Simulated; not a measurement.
Crystal: ZrSe3.

```
CELL_PARAMETERS angstrom
5.41090 0.00000 0.00000
0.00000 3.74880 0.00000
-1.22942 0.00000 9.36363
ATOMIC_POSITIONS crystal
Zr 0.71500 0.75000 0.34400
Zr 0.28500 0.25000 0.65600
Se 0.11200 0.75000 0.83100
Se 0.88800 0.25000 0.16900
Se 0.54400 0.75000 0.82600
Se 0.45600 0.25000 0.17400
Se 0.23800 0.75000 0.44600
Se 0.76200 0.25000 0.55400
```

Base run:

- Program: an electronic-structure code
- Functional: PBEsol
- Potentials or basis: built-in PAW
- Cutoff: 420 eV (not typed: the program's choice for these potentials)
- k mesh: 5 × 7 × 3
- Occupations: fermi-dirac, width 0.05 eV
- Spin: no spin polarisation

Its results: band gap on the k mesh 0.53 eV, indirect (least direct gap 0.60 eV); pressure -0.4 GPa; largest force 0.273 eV/Å.

Question: The run is repeated on the same cell with these changes: hubbard terms from none to Zr d U = 4 eV; hubbard projectors from none to ortho-atomic (the default). What comes out?

Answer: Band gap on the k mesh 0.69 eV, indirect (least direct gap 0.95 eV); pressure 2.0 GPa; largest force 0.414 eV/Å.

The U term pushes filled and empty states of the shell apart.

Caveats: the k mesh misses the band edges, so the gap on the mesh is wider than the one along the path; this functional lacks dispersion, which binds the layers, so the pressure and a relaxed spacing across them are unreliable; the PAW data sets come from PBE, with cores solved anew for the run's functional, which leaves a small shift of forces and pressure.

Wall times with 8 atoms in the input: PBEsol band structure, 30 s; PBEsol+U band structure, 36 s. They ran on 4 threads of Arm Neoverse V1. Launch command: `dft run input.yaml --threads 4 --pin off --max-ram 11264MiB --backend cpu --events-out ev --progress --plain --runs-dir out`. This isn't a like-for-like benchmark. The hosts were shared, so the times are rough. The program was a development build.
